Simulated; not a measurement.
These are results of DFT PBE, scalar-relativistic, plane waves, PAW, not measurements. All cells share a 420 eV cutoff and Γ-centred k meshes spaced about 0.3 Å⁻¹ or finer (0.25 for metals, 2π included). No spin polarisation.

Relaxed structures of ZrB, with energies over the first row. Coordination counts B atoms around Zr (those within 1.25 times the shortest such distance or 1.15 times the sum of covalent radii).

```json
{"#": "1", "form": "anti-nickel arsenide type, P6_3/mmc", "sites": "Zr 2c; B 2a", "V (Å³/atom)": "14.7", "coordination": "Zr 6", "ΔE (meV/atom)": "0"}
{"#": "2", "form": "rock salt type, Fm-3m", "sites": "Zr 4b; B 4a", "V (Å³/atom)": "14.7", "coordination": "Zr 6", "ΔE (meV/atom)": "35"}
```

A further structure, relaxed alike:

```
CELL_PARAMETERS angstrom
1.59624 0.92159 6.30208
-1.59624 0.92159 6.30208
0.00000 -1.84318 6.30208
ATOMIC_POSITIONS crystal
Zr 0.90909 0.90909 0.90909
Zr 0.09091 0.09091 0.09091
B 0.66636 0.66636 0.66636
B 0.33364 0.33364 0.33364
```

Q: Where does it fall in the ranking, and at what energy?

A: It is the lowest, 305 meV/atom below row 1, with space group R-3m (No. 166) and 13.9 Å³/atom. Counting B atoms around Zr, this cell and row 1 both have Zr 6. This cell holds B–B nets (shortest 1.84 Å); in row 1 the shortest B–B distance is 2.64 Å. Zr has 6 B at 2.52 Å and 6 Zr at 3.19 Å; B is surrounded by 3 B at 1.84 Å and 6 Zr at 2.52 Å.

Trial moments fell under 0.15 μB along the way in R-3m, P6_3/mmc and Fm-3m; another start might hold them. With atoms moved at random, the further cell came back. Row 1 and row 2 had no clear such test and can be saddle points. Row 2 has the structure into which a cell as deposited in COD relaxes. Some structure types and database cells were kept out of the candidates from the start, so a known form may be missing.

Wall times, where recorded: PBE single point (3 runs, 2 to 4 atoms), 2.1 to 5.5 s each on one thread; PBE cell relaxation (4 runs, 2 to 4 atoms), 9.6 to 51 s each on one thread; PBE phonon run, 27 min on 3 threads. They ran on Arm Neoverse V2. Launch command of the longest: `dft run input.yaml --threads 3 --pin off --max-ram 7680MiB --backend cpu --events-out ev --progress --plain --runs-dir out`. Each time covers all that its run computed. The hosts were shared, so the times are rough. The program was a development build.
